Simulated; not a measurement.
**NiPt: equation of state with r2SCAN**

Crystal: NiPt.

```
Pt Ni
1.0
     2.70994    0.00000    0.00000
     0.00000    2.70994    0.00000
     0.00000    0.00000    3.57832
Pt Ni
1 1
Direct
  0.00000 0.00000 0.00000
  0.50000 0.50000 0.50000
```

The cell comes from a database or a generator and needn't be the stable form of this composition.

- Program: an electronic-structure code
- Task: equation of state
- Functional: r2SCAN
- Potentials or basis: all-electron LAPW, scalar-relativistic
- Basis error allowed: 0.001 eV/atom
- k mesh: 10 × 10 × 8
- Occupations: fermi-dirac, width 0.05 eV
- Spin: collinear spin, ferromagnetic start
- Starting moments: [0.0, 1.0] μB

```yaml
Equilibrium_volume: 13.14 Å³/atom
Bulk_modulus_at_fixed_shape_and_positions: 228 GPa
Pressure_derivative_of_the_bulk_modulus: "5.9 (rough: it moves with the points fitted)"
```

Energy against volume, from the lowest point:
```
volume (Å³/atom)  energy (meV/atom)
          12.351              38.91
          12.614              16.63
          12.876               4.02
          13.139               0.00
          13.402               3.59
          13.665              13.91
          13.928              29.44
```

All runs of the series together: 34 min on 2 threads of Arm Neoverse V1, on a shared host.

Caveat: the cell was scaled at fixed shape and fractional positions, which overstates the stiffness of a crystal with free parameters, most of all of layers and chains. Spin-orbit coupling is left out, which matters for the levels of Pt.
